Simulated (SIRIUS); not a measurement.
# RuN (P1) in SIRIUS: convergence with wave cutoff

Aim: find how far wave cutoff must go before the results for RuN settle, at PBEsol. This setting moves, with any that are tied to it; all else stays.

Everything below comes from runs of SIRIUS 7.10.0. Logs are shortened: lines on timing, memory, paths and dates and some standing lists are left out, and cuts for length are marked. The log counts tension as positive stress, the text compression.

## (1) The cell of the first run

The typed cell holds 2 atoms: a = 3.227 Å, b = 3.227 Å, c = 3.227 Å, α = 60.00°, β = 60.00°, γ = 60.00°.

The cell comes from a database or a generator and needn't be the stable form of this composition.

The cell isn't the ideal one: atoms moved at random, drawn with an rms of 0.05 Å.

## (2) With wave cutoff 287.9 eV

The input, sirius.json:

```json
{
  "control": {
    "processing_unit": "cpu",
    "verbosity": 2,
    "num_bands_to_print": 18,
    "print_forces": true,
    "print_stress": true
  },
  "parameters": {
    "electronic_structure_method": "pseudopotential",
    "xc_functionals": ["XC_GGA_X_PBE_SOL", "XC_GGA_C_PBE_SOL"],
    "gk_cutoff": 4.6,
    "pw_cutoff": 9.2,
    "ngridk": [5, 5, 5],
    "shiftk": [0, 0, 0],
    "smearing": "cold",
    "smearing_width": 0.0018374661,
    "num_bands": 18,
    "num_mag_dims": 0,
    "num_dft_iter": 100,
    "energy_tol": 1e-08,
    "density_tol": 1e-06
  },
  "iterative_solver": {
    "type": "davidson",
    "min_tolerance": 1e-10
  },
  "mixer": {
    "type": "anderson",
    "beta": 0.7,
    "max_history": 8
  },
  "settings": {
    "tol_ne": 1e-10
  },
  "unit_cell": {
    "lattice_vectors": [
      [0.0, 4.312613908875, 4.312613908875],
      [4.312613908875, 0.0, 4.312613908875],
      [4.312613908875, 4.312613908875, 0.0]
    ],
    "atom_coordinate_units": "lattice",
    "atom_types": ["Ru", "N"],
    "atom_files": {
      "N": "N.json",
      "Ru": "Ru.json"
    },
    "atoms": {
      "Ru": [
        [-0.015901, 0.004313, 0.012637]
      ],
      "N": [
        [0.244009, 0.262791, 0.246525]
      ]
    }
  }
}
```

Potentials or basis: PseudoDojo 0.4.1 PBEsol standard (scalar relativistic).

The run is started by

```
$ upf_to_json N.upf
$ upf_to_json Ru.upf
$ OMP_NUM_THREADS=1 sirius.scf --input=sirius.json --output=out.json --task=0
```

It took 9.1 s on 1 thread of Arm Neoverse V1, shared host; peak memory 0.15 GiB.

What came out:

```
Free energy            : -2983.2145 eV
Pressure               : -501.1 GPa
Largest force          : 0.111 eV/Å
Band gap on the k mesh : none (metal or under the smearing width)
```

## (3) With wave cutoff 414.6 eV

Edit sirius.json of step 2 so:

```diff
@@ -11,4 +11,4 @@
     "xc_functionals": ["XC_GGA_X_PBE_SOL", "XC_GGA_C_PBE_SOL"],
-    "gk_cutoff": 4.6,
-    "pw_cutoff": 9.2,
+    "gk_cutoff": 5.52,
+    "pw_cutoff": 11.04,
     "ngridk": [5, 5, 5],
@@ -37,6 +37,7 @@
     "lattice_vectors": [
-      [0.0, 4.312613908875, 4.312613908875],
-      [4.312613908875, 0.0, 4.312613908875],
-      [4.312613908875, 4.312613908875, 0.0]
+      [0.0, 0.707106781187, 0.707106781187],
+      [0.707106781187, 0.0, 0.707106781187],
+      [0.707106781187, 0.707106781187, 0.0]
     ],
+    "lattice_vectors_scale": 6.0989570792,
     "atom_coordinate_units": "lattice",
```

Potentials or basis: PseudoDojo 0.4.1 PBEsol standard (scalar relativistic).

The run is started by

```
$ upf_to_json N.upf
$ upf_to_json Ru.upf
$ OMP_NUM_THREADS=1 sirius.scf --input=sirius.json --output=out.json --task=0
```

Run time: 15 s. Hardware: 1 thread of Arm Neoverse V1, shared host; peak memory 0.16 GiB.

What came out:

| Quantity | Value |
| --- | --- |
| Free energy | -3013.2820 eV |
| Pressure | -255.5 GPa |
| Largest force | 1.039 eV/Å |
| Band gap on the k mesh | none (metal or under the smearing width) |

## (4) With wave cutoff 564.3 eV

Edit sirius.json of step 3 so:

```diff
@@ -11,4 +11,4 @@
     "xc_functionals": ["XC_GGA_X_PBE_SOL", "XC_GGA_C_PBE_SOL"],
-    "gk_cutoff": 5.52,
-    "pw_cutoff": 11.04,
+    "gk_cutoff": 6.44,
+    "pw_cutoff": 12.88,
     "ngridk": [5, 5, 5],
```

The run is started by

```
$ upf_to_json N.upf
$ upf_to_json Ru.upf
$ OMP_NUM_THREADS=1 sirius.scf --input=sirius.json --output=out.json --task=0
```

Run time: 28 s. Hardware: 1 thread of Arm Neoverse V1, shared host; peak memory 0.17 GiB.

What came out:

| Quantity | Value |
| --- | --- |
| Free energy | -3025.1667 eV |
| Pressure | -119.4 GPa |
| Largest force | 0.578 eV/Å |
| Band gap on the k mesh | none (metal or under the smearing width) |

## (5) With wave cutoff 737 eV

Edit sirius.json of step 4 so:

```diff
@@ -11,4 +11,4 @@
     "xc_functionals": ["XC_GGA_X_PBE_SOL", "XC_GGA_C_PBE_SOL"],
-    "gk_cutoff": 6.44,
-    "pw_cutoff": 12.88,
+    "gk_cutoff": 7.36,
+    "pw_cutoff": 14.72,
     "ngridk": [5, 5, 5],
@@ -37,7 +37,6 @@
     "lattice_vectors": [
-      [0.0, 0.707106781187, 0.707106781187],
-      [0.707106781187, 0.0, 0.707106781187],
-      [0.707106781187, 0.707106781187, 0.0]
+      [0.0, 4.312613908875, 4.312613908875],
+      [4.312613908875, 0.0, 4.312613908875],
+      [4.312613908875, 4.312613908875, 0.0]
     ],
-    "lattice_vectors_scale": 6.0989570792,
     "atom_coordinate_units": "lattice",
```

The run is started by

```
$ upf_to_json N.upf
$ upf_to_json Ru.upf
$ OMP_NUM_THREADS=1 sirius.scf --input=sirius.json --output=out.json --task=0
```

Wall time 27 s (1 thread of Arm Neoverse V1, shared host); peak memory 0.21 GiB.

Results:

- Free energy: -3029.1002 eV
- Pressure: -39.2 GPa
- Largest force: 0.662 eV/Å
- Band gap on the k mesh: none (metal or under the smearing width)

## (6) With wave cutoff 932.8 eV

Edit sirius.json of step 5 so:

```diff
@@ -11,4 +11,4 @@
     "xc_functionals": ["XC_GGA_X_PBE_SOL", "XC_GGA_C_PBE_SOL"],
-    "gk_cutoff": 7.36,
-    "pw_cutoff": 14.72,
+    "gk_cutoff": 8.28,
+    "pw_cutoff": 16.56,
     "ngridk": [5, 5, 5],
@@ -37,6 +37,7 @@
     "lattice_vectors": [
-      [0.0, 4.312613908875, 4.312613908875],
-      [4.312613908875, 0.0, 4.312613908875],
-      [4.312613908875, 4.312613908875, 0.0]
+      [0.0, 0.707106781187, 0.707106781187],
+      [0.707106781187, 0.0, 0.707106781187],
+      [0.707106781187, 0.707106781187, 0.0]
     ],
+    "lattice_vectors_scale": 6.0989570792,
     "atom_coordinate_units": "lattice",
```

Potentials or basis: PseudoDojo 0.4.1 PBEsol standard (scalar relativistic).

The run is started by

```
$ upf_to_json N.upf
$ upf_to_json Ru.upf
$ OMP_NUM_THREADS=1 sirius.scf --input=sirius.json --output=out.json --task=0
```

Wall time 49 s (1 thread of Arm Neoverse V1, shared host); peak memory 0.26 GiB.

It converged, with:

| Property | Result |
| --- | --- |
| Free energy | -3029.8002 eV |
| Pressure | -13.4 GPa |
| Largest force | 0.645 eV/Å |
| Band gap on the k mesh | none (metal or under the smearing width) |

## (7) With wave cutoff 1151.6 eV

Edit sirius.json of step 6 so:

```diff
@@ -11,4 +11,4 @@
     "xc_functionals": ["XC_GGA_X_PBE_SOL", "XC_GGA_C_PBE_SOL"],
-    "gk_cutoff": 8.28,
-    "pw_cutoff": 16.56,
+    "gk_cutoff": 9.2,
+    "pw_cutoff": 18.4,
     "ngridk": [5, 5, 5],
@@ -37,7 +37,6 @@
     "lattice_vectors": [
-      [0.0, 0.707106781187, 0.707106781187],
-      [0.707106781187, 0.0, 0.707106781187],
-      [0.707106781187, 0.707106781187, 0.0]
+      [0.0, 4.312613908875, 4.312613908875],
+      [4.312613908875, 0.0, 4.312613908875],
+      [4.312613908875, 4.312613908875, 0.0]
     ],
-    "lattice_vectors_scale": 6.0989570792,
     "atom_coordinate_units": "lattice",
```

The run is started by

```
$ upf_to_json N.upf
$ upf_to_json Ru.upf
$ OMP_NUM_THREADS=1 sirius.scf --input=sirius.json --output=out.json --task=0
```

It took 67 s on 1 thread of Arm Neoverse V1, shared host; peak memory 0.38 GiB.

The run converged. Its results:

```yaml
Free_energy: -3029.8476 eV
Pressure: -10.0 GPa
Largest_force: 0.647 eV/Å
Band_gap_on_the_k_mesh: none (metal or under the smearing width)
```

## (8) With wave cutoff 1523 eV

Edit sirius.json of step 7 so:

```diff
@@ -11,4 +11,4 @@
     "xc_functionals": ["XC_GGA_X_PBE_SOL", "XC_GGA_C_PBE_SOL"],
-    "gk_cutoff": 9.2,
-    "pw_cutoff": 18.4,
+    "gk_cutoff": 10.58,
+    "pw_cutoff": 21.16,
     "ngridk": [5, 5, 5],
```

The run is started by

```
$ upf_to_json N.upf
$ upf_to_json Ru.upf
$ OMP_NUM_THREADS=1 sirius.scf --input=sirius.json --output=out.json --task=0
```

It took 1.8 min on 1 thread of Arm Neoverse V1, shared host; peak memory 0.5 GiB.

The run converged. Its results:

- Free energy: -3029.8488 eV
- Pressure: -10.0 GPa
- Largest force: 0.647 eV/Å
- Band gap on the k mesh: none (metal or under the smearing width)

## (9) With wave cutoff 1946.2 eV

Edit sirius.json of step 8 so:

```diff
@@ -11,4 +11,4 @@
     "xc_functionals": ["XC_GGA_X_PBE_SOL", "XC_GGA_C_PBE_SOL"],
-    "gk_cutoff": 10.58,
-    "pw_cutoff": 21.16,
+    "gk_cutoff": 11.96,
+    "pw_cutoff": 23.92,
     "ngridk": [5, 5, 5],
@@ -37,6 +37,7 @@
     "lattice_vectors": [
-      [0.0, 4.312613908875, 4.312613908875],
-      [4.312613908875, 0.0, 4.312613908875],
-      [4.312613908875, 4.312613908875, 0.0]
+      [0.0, 0.707106781187, 0.707106781187],
+      [0.707106781187, 0.0, 0.707106781187],
+      [0.707106781187, 0.707106781187, 0.0]
     ],
+    "lattice_vectors_scale": 6.0989570792,
     "atom_coordinate_units": "lattice",
```

Potentials or basis: PseudoDojo 0.4.1 PBEsol standard (scalar relativistic).

The run is started by

```
$ upf_to_json N.upf
$ upf_to_json Ru.upf
$ OMP_NUM_THREADS=1 sirius.scf --input=sirius.json --output=out.json --task=0
```

The program printed:

```text
[info] SIRIUS version : 7.10.0
[info] number of MPI ranks           : 1
[info] MPI grid                      : 1 1
[info] maximum number of OMP threads : 1
[fft] FFT context for density and potential
[fft] =====================================
[fft]   comm size                             : 1
[fft]   plane wave cutoff                     : 23.92
[fft]   grid size                             : 50 50 50   total : 125000
[fft]   grid limits                           : -24 25   -24 25   -24 25
[fft]   number of G-vectors within the cutoff : 18559
[fft]   local number of G-vectors             : 18559
[fft]   number of G-shells                    : 992
[fft] FFT context for coarse grid
[fft] =====================================
[fft]   comm size                             : 1
[fft]   plane wave cutoff                     : 23.92
[fft]   grid size                             : 50 50 50   total : 125000
[fft]   grid limits                           : -24 25   -24 25   -24 25
[fft]   number of G-vectors within the cutoff : 18559
[fft]   local number of G-vectors             : 18559
[fft]   number of G-shells                    : 992
[unit cell] lattice vectors
[unit cell]   a1 :       0.0000000000      4.3126139089      4.3126139089
[unit cell]   a2 :       4.3126139089      0.0000000000      4.3126139089
[unit cell]   a3 :       4.3126139089      4.3126139089      0.0000000000
[unit cell] reciprocal lattice vectors
[unit cell]   b1 :      -0.7284660116      0.7284660116      0.7284660116
[unit cell]   b2 :       0.7284660116     -0.7284660116      0.7284660116
[unit cell]   b3 :       0.7284660116      0.7284660116     -0.7284660116
[unit cell] unit cell volume :       160.41749612 [a.u.^3]
[unit cell] 1/sqrt(omega)    :         0.07895400
[unit cell] MT volume        :         0.00000000 ( 0.00%)
[unit cell] IT volume        :       160.41749612 (100.00%)
[... 419 lines left out ...]
[find] PAW contribution               :       0.00000000
[find] smearing (-TS)                 :       0.00002906
[find] SCF correction                 :       0.00000006
[find] Total energy                   :    -111.34494281 (Ha),    -222.68988562 (Ry)
[find] Free energy (E-TS)             :    -111.34491375 (Ha),    -222.68982751 (Ry)
[find] band gap (eV)                  :       0.00000000
[find] Efermi                         :       0.59270201
[ground_state] === stress tensor components [kbar] ===
[ground_state] === stress_kin ===
[ground_state] -48325.467608 -144.786146   27.885368
[ground_state]  -144.786146-48328.247234   40.948731
[ground_state]    27.885368   40.948731-48305.898436
[ground_state] === stress_har ===
[ground_state] -13073.286545  618.890552 -211.929524
[ground_state]   618.890552-13075.281894 -260.257205
[ground_state]  -211.929524 -260.257205-13047.492508
[ground_state] === stress_ewald ===
[ground_state] 50181.050539 1567.400369 -515.988022
[ground_state]  1567.40036950176.660036 -641.004498
[ground_state]  -515.988022 -641.00449850242.880139
[ground_state] === stress_vloc ===
[ground_state] 19455.232958-2005.560909  688.250159
[ground_state] -2005.56090919460.756991  845.382491
[ground_state]   688.250159  845.38249119377.245177
[ground_state] === stress_xc ===
[ground_state] -4714.928239    1.168649   -0.483537
[ground_state]     1.168649-4714.946673   -0.567871
[ground_state]    -0.483537   -0.567871-4714.754399
[ground_state] === stress_core ===
[ground_state] 14187.898207    1.703737   -0.290802
[ground_state]     1.70373714187.816412   -0.453722
[ground_state]    -0.290802   -0.45372214188.578440
[ground_state] === stress_nonloc ===
[ground_state] -17615.490190   -7.862288    5.763038
[ground_state]    -7.862288-17613.950297    6.197610
[ground_state]     5.763038    6.197610-17627.756421
[ground_state] === stress_us_nl ===
[ground_state] -17615.490190   -7.862288    5.763038
[ground_state]    -7.862288-17613.950297    6.197610
[ground_state]     5.763038    6.197610-17627.756421
[ground_state] === stress_total ===
[ground_state]    95.009122   30.953964   -6.793319
[ground_state]    30.953964   92.807341   -9.754465
[ground_state]    -6.793319   -9.754465  112.801992
[ground_state] ==== total Forces in Ha/bohr =====
[ground_state] atom:    0, force:      -0.0035697     -0.0024072      0.0118257
[ground_state] atom:    1, force:       0.0035697      0.0024072     -0.0118257
[ground_state] ==== ultrasoft contribution from Qij =====
[ground_state] atom:    0, force:       0.0000000      0.0000000      0.0000000
[ground_state] atom:    1, force:       0.0000000      0.0000000      0.0000000
[ground_state] ==== non-local contribution from Beta-projector =====
[ground_state] atom:    0, force:      -0.0013683     -0.0016461      0.0000981
[ground_state] atom:    1, force:      -0.0012869     -0.0017830     -0.0038457
[ground_state] ==== contribution from local potential =====
[ground_state] atom:    0, force:       0.0573335      0.0436338     -0.1500409
[ground_state] atom:    1, force:      -0.0545597     -0.0402005      0.1528634
[ground_state] ==== contribution from core density =====
[ground_state] atom:    0, force:       0.0000253      0.0000674      0.0002149
[ground_state] atom:    1, force:      -0.0001440     -0.0000716      0.0007101
[ground_state] ==== Ewald forces from ions =====
[ground_state] atom:    0, force:      -0.0595602     -0.0444624      0.1615535
[ground_state] atom:    1, force:       0.0595602      0.0444624     -0.1615535
[~DFT_ground_state] local op. applied: 37979
[~DFT_ground_state] evp. work count: 8356.6
[~DFT_ground_state] number of iterative solver steps: 2161
```

Run time: 2.4 min. Hardware: 1 thread of Arm Neoverse V1, shared host; peak memory 0.65 GiB.

Results:

```
Free energy            : -3029.8495 eV
Pressure               : -10.0 GPa
Largest force          : 0.647 eV/Å
Band gap on the k mesh : none (metal or under the smearing width)
```

## (10) Summary

```tsv
wave cutoff	energy less the tightest run (meV/atom)	pressure (GPa)	largest force (eV/Å)	SCF cycles	CPU time (s)	peak memory (GiB)
287.9 eV	23317.49	-501.11	0.111	15	9.1	0.15
414.6 eV	8283.73	-255.48	1.039	15	15	0.16
564.3 eV	2341.40	-119.35	0.578	15	28	0.17
737 eV	374.63	-39.24	0.662	16	27	0.21
932.8 eV	24.63	-13.43	0.645	16	49	0.26
1151.6 eV	0.94	-10.04	0.647	16	67	0.38
1523 eV	0.31	-10.02	0.647	16	110	0.5
1946.2 eV	0.00	-10.02	0.647	16	140	0.65
```

Against the tightest run, the energy stays within 1 meV/atom from 1151.6 eV on; the pressure stays within 0.1 GPa from 1151.6 eV on; the largest force stays within 0.005 eV/Å from 932.8 eV on. The tightest run that finished is the yardstick and may itself not be fully converged.

Caveats: all runs use coarse meshes.
